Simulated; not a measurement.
**YAlSi (Cmcm): electronic heat capacity and spin susceptibility from the density of states**

Computed with DFT PBEsol, scalar-relativistic, plane waves, PAW.

Settings: cutoff 420 eV, Γ-centred mesh 10×10×6 on the computed 6-atom cell, Gaussian smearing of 0.10 eV; no spin polarisation.

Relaxed cell: Cmcm, a = 3.976 Å, b = 10.198 Å, c = 5.671 Å, α = 90.00°, β = 90.00°, γ = 90.00°, 6 atoms in the primitive cell. Whether it is the stable form of this composition wasn't checked.

The density of states at the Fermi level is 1.950 states/eV in the cell of 6 atoms (2 formula units; both spins, tetrahedra on a 15×15×9 mesh). Averaged over bins of 0.1 eV the density runs from 1.5 to 2.1 states/eV within 0.2 eV of the Fermi level, so the figure hangs on the exact place of that level.

Problem. What Sommerfeld coefficient and Pauli susceptibility does this give?

Solution. Per formula unit N(E_F) = 0.975 states/eV. γ = (π²/3) k_B² N(E_F) N_A = 2.357 mJ/(mol K²) per state/eV, so γ = 2.3 mJ/(mol K²), a mole of formula units. χ_P = μ_B² N(E_F) N_A = 3.23×10⁻⁵ emu/mol per state/eV gives 3.2×10⁻⁵ emu/mol. This is the bare band result: a measured γ of the same phase is as a rule larger by a factor 1 + λ from phonons and spin fluctuations, the spin part of χ is larger by the Stoner factor, and a measured χ also holds orbital and core terms. N(E_F) at one energy is sensitive to the mesh where the density of states has sharp peaks.

Timing: a run of the PBEsol single point behind this (6 atoms in its input) took 2.7 min of wall time on one thread of Arm Neoverse V1, with a peak memory of 0.91 GiB. Command: `dft run input.yaml --threads 1 --pin off --max-ram 2560MiB --backend cpu --events-out ev --progress --plain --runs-dir out`. The host was shared, so the time is rough. The program was a development build.
